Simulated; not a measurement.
Carriers in CdCl2 (R-3m)

```xyz
3
Lattice="1.9101 1.1028 6.2287 -1.9101 1.1028 6.2287 0.0000 -2.2055 6.2287" Properties=species:S:1:pos:R:3 pbc="T T T"
Cd    0.0000    0.0000    0.0000
Cl    0.0000    0.0000    4.8023
Cl    0.0000    0.0000   13.8837
```

Computed, not measured; unless marked otherwise by PBEsol, all-electron LAPW, scalar-relativistic. k mesh 8×8×8, fixed occupations, basis error target 1 meV/atom. The cell was relaxed by PAW under this functional, which moved its volume by +5 % from the database entry's.

Extrema are searched on a 10×10×10 mesh and refined by Newton steps; masses come from band slopes 0.005 Å⁻¹ away, 1/m* = (1/ħ²) d²E/dk², negative for holes (the finite step makes the lightest masses up to about 3 % heavy). k is in units of the reciprocal vectors.

Q: Where are the band edges, and is the gap direct?

A: The valence maximum lies at T (-0.500, -0.500, -0.500) and the conduction minimum at Gamma (0.000, 0.000, 0.000), so the Kohn-Sham gap of 3.620 eV is indirect; the least direct gap on the mesh is 3.668 eV. A further valence extremum at F (0.000, -0.500, -0.500) lies 0.016 eV from the edge (3 equivalent points).

Q: What are the electron masses at the edge?

A: The principal masses are 0.365, 0.365, 0.471 mₑ. One valley has a density-of-states mass (m₁m₂m₃)^(1/3) = 0.397; the direction-averaged conductivity mass 3/Σ(1/mᵢ) is 0.394 mₑ.

Q: Several bands lie at or near the hole edge, or its surface isn't an ellipsoid. What are the masses by direction?

A: 

```json
{"direction": "x", "branch from the edge": "1", "its level at the point (eV from the edge)": "0.000", "m*/mₑ": "-10.8"}
{"direction": "x", "branch from the edge": "2", "its level at the point (eV from the edge)": "0.000", "m*/mₑ": "-0.56"}
{"direction": "x", "branch from the edge": "3", "its level at the point (eV from the edge)": "-0.662", "m*/mₑ": "-1.63"}
{"direction": "y", "branch from the edge": "1", "its level at the point (eV from the edge)": "0.000", "m*/mₑ": "-10.8"}
{"direction": "y", "branch from the edge": "2", "its level at the point (eV from the edge)": "0.000", "m*/mₑ": "-0.56"}
{"direction": "y", "branch from the edge": "3", "its level at the point (eV from the edge)": "-0.662", "m*/mₑ": "-1.63"}
{"direction": "z", "branch from the edge": "1", "its level at the point (eV from the edge)": "0.000", "m*/mₑ": "-8.9"}
{"direction": "z", "branch from the edge": "2", "its level at the point (eV from the edge)": "0.000", "m*/mₑ": "-8.9"}
{"direction": "z", "branch from the edge": "3", "its level at the point (eV from the edge)": "-0.662", "m*/mₑ": "8.37"}
{"direction": "x+y", "branch from the edge": "1", "its level at the point (eV from the edge)": "0.000", "m*/mₑ": "-10.8"}
{"direction": "x+y", "branch from the edge": "2", "its level at the point (eV from the edge)": "0.000", "m*/mₑ": "-0.56"}
{"direction": "x+y", "branch from the edge": "3", "its level at the point (eV from the edge)": "-0.662", "m*/mₑ": "-1.63"}
{"direction": "x+z", "branch from the edge": "1", "its level at the point (eV from the edge)": "0.000", "m*/mₑ": "-9.77"}
{"direction": "x+z", "branch from the edge": "2", "its level at the point (eV from the edge)": "0.000", "m*/mₑ": "-1.05"}
{"direction": "x+z", "branch from the edge": "3", "its level at the point (eV from the edge)": "-0.662", "m*/mₑ": "-4.04"}
{"direction": "y+z", "branch from the edge": "1", "its level at the point (eV from the edge)": "0.000", "m*/mₑ": "-8.53"}
{"direction": "y+z", "branch from the edge": "2", "its level at the point (eV from the edge)": "0.000", "m*/mₑ": "-1.07"}
{"direction": "y+z", "branch from the edge": "3", "its level at the point (eV from the edge)": "-0.662", "m*/mₑ": "-4.32"}
{"direction": "x+y+z", "branch from the edge": "1", "its level at the point (eV from the edge)": "0.000", "m*/mₑ": "-11.2"}
{"direction": "x+y+z", "branch from the edge": "2", "its level at the point (eV from the edge)": "0.000", "m*/mₑ": "-0.808"}
{"direction": "x+y+z", "branch from the edge": "3", "its level at the point (eV from the edge)": "-0.662", "m*/mₑ": "-2.64"}
```

Q: Along the Cartesian direction x+z the conduction slope is 0.09269 eV·Å one step out. What is it four steps out, and what does that say?

A: 0.3699 eV·Å, 3.991 times the first; a parabola would give 4, so the band is nearly parabolic here.

Q: What electronic dielectric constant and refractive index follow from the same bands (independent particles)?

A: ε∞ = (3.85, 3.85, 3.60), so n ≈ √ε∞ = 1.94 (mean over directions) well under the gap and the normal reflectivity is ((n − 1)/(n + 1))² = 0.102. Local fields, left out here, lower ε∞ by several per cent.

Q: What gap does PAW give in the same cell?

A: 3.617 eV, -3 meV from the LAPW value.

Q: Cells strained by ±0.5 % (all lengths, zz alone, equal engineering shears γ in yz, zx, xy; ions relaxed) give deformation potentials. How do the edge levels move, in eV per unit strain against the centre of the top valence set?

A: 

```json
{"point": "Gamma", "k": "0.00 0.00 0.00", "side": "valence", "bands": "2", "level (eV)": "-0.048", "d/dlnV": "0.34", "d/dε_zz": "0.64", "d/dγ": "0.00*", "split/ε_zz": "0.00", "split/γ": "3.17"}
{"point": "Gamma", "k": "0.00 0.00 0.00", "side": "conduction", "bands": "1", "level (eV)": "3.621", "d/dlnV": "0.11", "d/dε_zz": "1.31", "d/dγ": "-0.03*", "split/ε_zz": "–", "split/γ": "–"}
{"point": "T", "k": "0.50 0.50 0.50", "side": "valence", "bands": "2", "level (eV)": "0.000", "d/dlnV": "0.00", "d/dε_zz": "0.00", "d/dγ": "0.00", "split/ε_zz": "0.00", "split/γ": "2.02"}
{"point": "T", "k": "0.50 0.50 0.50", "side": "conduction", "bands": "1", "level (eV)": "4.475", "d/dlnV": "-2.48", "d/dε_zz": "-2.47", "d/dγ": "-0.02", "split/ε_zz": "–", "split/γ": "–"}
{"point": "F", "k": "0.00 0.50 0.50", "side": "conduction", "bands": "1", "level (eV)": "4.628", "d/dlnV": "1.52", "d/dε_zz": "1.37", "d/dγ": "1.48", "split/ε_zz": "–", "split/γ": "–"}
{"point": "F", "k": "0.50 0.00 0.50", "side": "conduction", "bands": "1", "level (eV)": "4.628", "d/dlnV": "1.52", "d/dε_zz": "1.37", "d/dγ": "-1.59", "split/ε_zz": "–", "split/γ": "–"}
{"point": "F", "k": "0.50 0.50 0.00", "side": "conduction", "bands": "1", "level (eV)": "4.628", "d/dlnV": "1.52", "d/dε_zz": "1.37", "d/dγ": "-0.01", "split/ε_zz": "–", "split/γ": "–"}
{"point": "L", "k": "-0.50 0.00 0.00", "side": "valence", "bands": "1", "level (eV)": "-0.148", "d/dlnV": "1.50", "d/dε_zz": "0.99", "d/dγ": "2.02", "split/ε_zz": "–", "split/γ": "–"}
{"point": "L", "k": "-0.50 0.00 0.00", "side": "conduction", "bands": "1", "level (eV)": "5.003", "d/dlnV": "-0.50", "d/dε_zz": "-1.09", "d/dγ": "2.15", "split/ε_zz": "–", "split/γ": "–"}
{"point": "L", "k": "0.00 -0.50 0.00", "side": "valence", "bands": "1", "level (eV)": "-0.148", "d/dlnV": "1.50", "d/dε_zz": "0.99", "d/dγ": "-1.96", "split/ε_zz": "–", "split/γ": "–"}
{"point": "L", "k": "0.00 -0.50 0.00", "side": "conduction", "bands": "1", "level (eV)": "5.003", "d/dlnV": "-0.50", "d/dε_zz": "-1.09", "d/dγ": "-2.08", "split/ε_zz": "–", "split/γ": "–"}
{"point": "L", "k": "0.00 0.00 -0.50", "side": "valence", "bands": "1", "level (eV)": "-0.148", "d/dlnV": "1.50", "d/dε_zz": "0.99", "d/dγ": "-0.09", "split/ε_zz": "–", "split/γ": "–"}
{"point": "L", "k": "0.00 0.00 -0.50", "side": "conduction", "bands": "1", "level (eV)": "5.003", "d/dlnV": "-0.50", "d/dε_zz": "-1.09", "d/dγ": "-0.17", "split/ε_zz": "–", "split/γ": "–"}
```

Sets with another level within 0.15 eV are left out, since it mixes in under strain; the reference set stays in any case. Entries marked * vanish by symmetry to first order; what they show is the residue of the finite step. These cells use a basis error target of 0.5 meV/atom.

Limits of these numbers: no spin-orbit coupling on heavy atoms; semilocal gaps are low, and what follows the gap (onsets, screening, light masses) shifts with it; no dispersion correction, so the spacing and stiffness between layers or molecules are poor; without spin-orbit coupling, bands that meet at the valence top are not the light and heavy holes of experiment; the frozen-core PAW files of the compared runs were fitted under PBE, their cores solved anew for this functional.

Time and hardware: 10 timed runs behind this (inputs of 3 atoms) took 1.9 to 99 s of wall time each (median 30 s), on 2 threads of Intel Xeon 6975P-C (Granite Rapids). Of these: PBEsol band structure, 64 s. Launch command: `dft run input.yaml --threads 2 --pin off --max-ram 6144MiB --backend cpu --events-out ev --progress --plain --runs-dir out`. The hosts were shared, so the times are rough. The program was a development build.
